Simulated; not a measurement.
# Calculated XPS core lines for Bi₂O₃

Cell: a COD entry whose atoms were relaxed with PBE, the cell held; a hole's nearest image is 8.7 Å away.

```cif
data_Bi2O3
_symmetry_space_group_name_H-M 'I23'
_symmetry_Int_Tables_number 197
_cell_length_a 10.0800
_cell_length_b 10.0800
_cell_length_c 10.0800
_cell_angle_alpha 90.000
_cell_angle_beta 90.000
_cell_angle_gamma 90.000
loop_
_atom_site_label
_atom_site_type_symbol
_atom_site_symmetry_multiplicity
_atom_site_Wyckoff_symbol
_atom_site_fract_x
_atom_site_fract_y
_atom_site_fract_z
Bi1 Bi 24 f 0.3400 0.1510 0.0401
O13 O 24 f 0.3320 0.0810 0.2455
O25 O 12 d 0.2015 0.0000 0.0000
```

One atom of each set is listed; the run and its k-mesh use a cell of 30 atoms with edges of 8.73, 8.73, 8.73 Å.

The numbers come from a DFT calculation (PBE, plane waves and PAW, scalar-relativistic, 420 eV cutoff, Γ-centred 3×3×3 k-points, fixed occupations).

Each value is a total-energy difference between the cell with one core hole and the ground state (ΔSCF), counted from the top of the valence band. The valence electrons get no spin in the cell with the hole, so they can't polarise against the unpaired core electron; that puts absolute values high, by some tenths of an eV and in some cases by about 1 eV. The periodic images are corrected with the calculated ε∞ = 7.48.

Ground-state potentials at the O nuclei, against atom 25:

```
atom                               first shell  ΔV (V)
  13  3 Bi at 2.10–2.47 Å; also 1 Bi at 2.94 Å    0.88
  25                 2 Bi at 2.11 Å, angle 97°    0.00
```

Task: The potential gives the initial-state shift. What are the full O 1s shifts against atom 25, with the screening of the hole?

Result: atom 13: 0.94 eV (final-state part 0.06 eV).

Shifts between sites are good to a few tenths of an eV; absolute PBE values can be off by an eV or more, and the 3d and 4f lines of heavy atoms by several eV. Multiplets, satellites and widths aren't calculated.

The cell isn't at the calculated equilibrium (pressure 12 GPa in the ground-state run).

Time and hardware: of two timed runs behind this (inputs of 30 atoms), the shorter took 2.6 min of wall time and the longer 6.7 min, on one thread of Intel Xeon 6975P-C (Granite Rapids). Launch command: `dft run input.yaml --threads 1 --pin off --max-ram 3072MiB --backend cpu --events-out ev --progress --plain --runs-dir out`. The hosts were shared, and the program was a development build.
